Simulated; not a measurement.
**Trial inputs on SnSb**

The reference input for the program (plane-wave DFT with PAW):

```yaml
crystal:
  lattice:
    - [0.0, 3.065, 3.065]
    - [3.065, 0.0, 3.065]
    - [3.065, 3.065, 0.0]
  atoms:
    - { symbol: Sn, position: [0.0, 0.0, 0.0] }
    - { symbol: Sb, position: [0.5, 0.5, 0.5] }
basis:
  ecutwfc: 420
kpoints:
  mp_grid: { grid: [4, 4, 4] }
hamiltonian:
  xc: pbe
scf:
  occupations: { method: gaussian, width: 0.1 }
output:
  forces: true
  stress: true
  eigenvalues: true
```

Command:

```bash
dft run input.yaml --threads 1 --pin off --max-ram 1331MiB --backend cpu --events-out ev --progress --plain --runs-dir out
```

The run converges in 6 SCF iterations on 8 irreducible k-points: pressure 1.05 GPa, no gap.

Settings here are deliberately varied, not converged. Each trial's input is given as a difference from the reference's; energies are extrapolated to zero smearing where there is one, and pressure is positive in compression.

Trial 1 (origin moved):

```diff
 crystal:
   atoms:
-    - { symbol: Sn, position: [0.0, 0.0, 0.0] }
-    - { symbol: Sb, position: [0.5, 0.5, 0.5] }
+    - { symbol: Sn, position: [0.603, 0.185, 0.473] }
+    - { symbol: Sb, position: [1.103, 0.685, 0.973] }
 basis:
-  ecutwfc: 420
+  ecutwfc: 270
 kpoints:
-  mp_grid: { grid: [4, 4, 4] }
+  mp_grid: { grid: [2, 4, 1] }
 hamiltonian:
+  dispersion: d3bjatm
 scf:
-  occupations: { method: gaussian, width: 0.1 }
+  occupations: { method: gaussian, width: "0.01 Ry" }
+  n_extra_bands: 2
+  mixing: { beta: 0.15, ndim: 4, preconditioner: kerker_dos }
+  initial_density: { chi_scale: 0, normalization: atom }
+  max_iter: 70
 output:
+  optics: { e_range: [0, 10], sigma: 0.2 }
```

The run converges in 11 SCF iterations on 6 irreducible k-points: pressure 10.79 GPa, no gap. It warns that the cutoff lies under the recommended one, 420 eV for these potentials; that optics were asked on partly filled bands; that the mesh lowers the symmetry.

Trial 2 (origin moved):

```diff
 crystal:
   atoms:
-    - { symbol: Sn, position: [0.0, 0.0, 0.0] }
-    - { symbol: Sb, position: [0.5, 0.5, 0.5] }
+    - { symbol: Sn, position: [0.094, 0.186, 0.674] }
+    - { symbol: Sb, position: [0.594, 0.686, 1.174] }
 basis:
-  ecutwfc: 420
+  ecutwfc: 470
+  xc_grid: 4
 kpoints:
-  mp_grid: { grid: [4, 4, 4] }
+  mp_grid: { grid: [2, 2, 2] }
 scf:
+  convergence: { dr2_threshold: "1e-8 eV" }
 output:
+  bader: true
```

The run converges in 8 SCF iterations on 3 irreducible k-points: energy 1.14 eV per atom above the reference, pressure 9.36 GPa, no gap. It warns that the SCF threshold is loose for the stress.

Trial 3:

```diff
 crystal:
+  symmetry: { detect: true }
 basis:
-  ecutwfc: 420
+  ecutwfc: "31 Ry"
+  xc_grid: 3
 kpoints:
-  mp_grid: { grid: [4, 4, 4] }
+  mp_grid: { kspacing: 0.84 }
 hamiltonian:
-  xc: pbe
+  xc: pbesol
 scf:
-  occupations: { method: gaussian, width: 0.1 }
+  occupations: { method: gaussian, width: 0.024 }
+  algorithm: density_mixing
+  max_iter: 67
```

The run converges in 6 SCF iterations on 4 irreducible k-points: pressure -0.21 GPa, no gap.

Trial 4:

```diff
 kpoints:
-  mp_grid: { grid: [4, 4, 4] }
+  mp_grid: { kspacing: 0.43 }
 scf:
+  mixing: { beta: 0.042, ndim: 3 }
+  initial_density: { chi_scale: 0, normalization: atom }
+  max_iter: 75
```

The run converges in 8 SCF iterations on 10 irreducible k-points: energy 6.77 meV per atom above the reference, pressure 1.36 GPa, no gap.

Trial 5:

```diff
 kpoints:
-  mp_grid: { grid: [4, 4, 4] }
+  mp_grid: { kspacing: 1.2 }
 scf:
+  max_iter: 100
```

The run converges in 7 SCF iterations on 3 irreducible k-points: energy 1.14 eV per atom above the reference, pressure 9.36 GPa, no gap.

Trial 6 (origin moved):

```diff
 crystal:
   atoms:
-    - { symbol: Sn, position: [0.0, 0.0, 0.0] }
-    - { symbol: Sb, position: [0.5, 0.5, 0.5] }
+    - { symbol: Sn, position: [0.047, 0.616, 0.376] }
+    - { symbol: Sb, position: [0.547, 1.116, 0.876] }
 hamiltonian:
-  xc: pbe
+  xc: rpbe
 scf:
+  algorithm: density_mixing
+  max_iter: 91
```

The run converges in 6 SCF iterations on 8 irreducible k-points: pressure 2.50 GPa, no gap.

Trial 7:

```diff
 kpoints:
-  mp_grid: { grid: [4, 4, 4] }
+  mp_grid: { grid: [1, 2, 5] }
 hamiltonian:
-  xc: pbe
+  xc: lda
 scf:
+  n_extra_bands: 1
```

The run converges in 7 SCF iterations on 6 irreducible k-points: pressure 7.80 GPa, no gap. It warns that the mesh lowers the symmetry.

Trial 8 (origin moved):

```diff
 crystal:
   atoms:
-    - { symbol: Sn, position: [0.0, 0.0, 0.0] }
-    - { symbol: Sb, position: [0.5, 0.5, 0.5] }
+    - { symbol: Sn, position: [0.052, 0.292, 0.874] }
+    - { symbol: Sb, position: [0.552, 0.792, 1.374] }
 kpoints:
-  mp_grid: { grid: [4, 4, 4] }
+  mp_grid: { grid: [2, 2, 2], shift: [0.5, 0.5, 0.5] }
 scf:
+  n_extra_bands: 2
 output:
-  eigenvalues: true
+  eigenvalues: false
```

The run converges in 7 SCF iterations on 2 irreducible k-points: energy 128 meV per atom below the reference, pressure 1.39 GPa. It warns that the mesh lowers the symmetry.

Trial 9:

```diff
 basis:
+  xc_grid: 1
 kpoints:
-  mp_grid: { grid: [4, 4, 4] }
+  mp_grid: { kspacing: 0.79 }
 hamiltonian:
-  xc: pbe
+  xc: pbesol
 scf:
-  occupations: { method: gaussian, width: 0.1 }
+  occupations: { method: cold, width: 0.0089 }
+  max_iter: 300
```

The run converges in 6 SCF iterations on 4 irreducible k-points: pressure -0.21 GPa, no gap.

Trial 10:

```diff
 basis:
-  ecutwfc: 420
+  ecutwfc: 390
 hamiltonian:
-  xc: pbe
+  xc: pbesol
+  dispersion: d3bjatm
 scf:
-  occupations: { method: gaussian, width: 0.1 }
+  occupations: { method: fermi_dirac, width: 0.03 }
+  max_iter: 60
```

The run converges in 6 SCF iterations on 8 irreducible k-points: pressure -3.88 GPa, no gap. It warns that the cutoff lies under the recommended one, 420 eV for these potentials.

Trial 11:

```diff
 kpoints:
-  mp_grid: { grid: [4, 4, 4] }
+  mp_grid: { grid: [1, 3, 4] }
 scf:
+  n_extra_bands: 30
```

The run converges in 6 SCF iterations on 7 irreducible k-points: energy 1.36 eV per atom above the reference, pressure 10.36 GPa, no gap. It warns that the mesh lowers the symmetry.

Trial 12:

```diff
 basis:
-  ecutwfc: 420
+  ecutwfc: 690
 kpoints:
-  mp_grid: { grid: [4, 4, 4] }
+  mp_grid: { grid: [1, 1, 1], shift: [0.5, 0.5, 0] }
 hamiltonian:
-  xc: pbe
+  xc: pw92
+  dispersion: none
 scf:
+  max_iter: 100
```

The run converges in 7 SCF iterations on 1 irreducible k-point: pressure -8.80 GPa, no gap.

Wall-clock times with 2 atoms in the input: LDA single point (2 runs), 2.4 to 2.8 s each; PBEsol single point (2 runs), 2.4 to 2.8 s each; RPBE single point, 2.7 s; PBEsol+D3(BJ)+ATM single point, 2.8 s; PBE single point (6 runs), 2.2 to 43 s each; PBE+D3(BJ)+ATM single point, 28 s. They ran on one thread (processor not recorded). The times give a sense of scale, and aren't a controlled comparison. The program was a development build.
